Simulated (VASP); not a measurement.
The system is CeS.

```
Ce S
1.0
     0.00000    2.88900    2.88900
     2.88900    0.00000    2.88900
     2.88900    2.88900    0.00000
Ce S
1 1
Direct
  0.00000 0.00000 0.00000
  0.50000 0.50000 0.50000
```

```yaml
Program: VASP 6.6.1
Task: single point
Functional: PBE
Potentials_or_basis: VASP PAW PBE potentials, release 64 (Ce, S)
Cutoff: 520 eV
k_mesh: 8 × 8 × 8
Occupations: fermi-dirac, width 0.05 eV
Spin: collinear spin, ferromagnetic start
Starting_moments: "[1.0, 0.0] μB"
```

On this cell: pressure -3.2 GPa; largest force zero by symmetry; net moment 0.66 μB per cell; site moments Ce +0.60; S -0.02 μB; band gap on the k mesh none (metal or under the smearing width).

The same run follows on a disturbed copy (atoms moved at random, drawn with an rms of 0.05 Å):

```
Ce S
1.0
     0.00000    2.88900    2.88900
     2.88900    0.00000    2.88900
     2.88900    2.88900    0.00000
Ce S
1 1
Direct
  0.01254 0.00777 0.98967
  0.49449 0.50188 0.50322
```

**Question.** What changes?

**Answer.** The energy (extrapolated to zero smearing) moves by +8.3 meV/atom; pressure -3.1 GPa; largest force 0.454 eV/Å; net moment 0.66 μB per cell; site moments Ce +0.59; S -0.02 μB; band gap on the k mesh none (metal or under the smearing width).

Forces on the atoms (eV/Å):
```
Ce   0.135 -0.079 -0.426
S   -0.135  0.079  0.426
```

Stress tensor (GPa, compression positive):
```
-3.18  0.01  0.03
 0.01 -3.21 -0.02
 0.03 -0.02 -2.84
```

Caveats: the magnetic or orbital state may not be the lowest; spin-orbit coupling is left out, which moves the levels of the heavy elements; without U or exact exchange the f levels are misplaced, which can close gaps and shift moments and volumes.

Run times: of two timed runs behind this (PBE single point; inputs of 2 atoms), the shorter took 61 s of wall time and the longer 7.7 min, on one MPI rank of Intel Xeon Platinum 8559C (Emerald Rapids). Launch command: `mpirun -np 1 vasp_std > vasp.out`. The hosts were shared with other jobs.
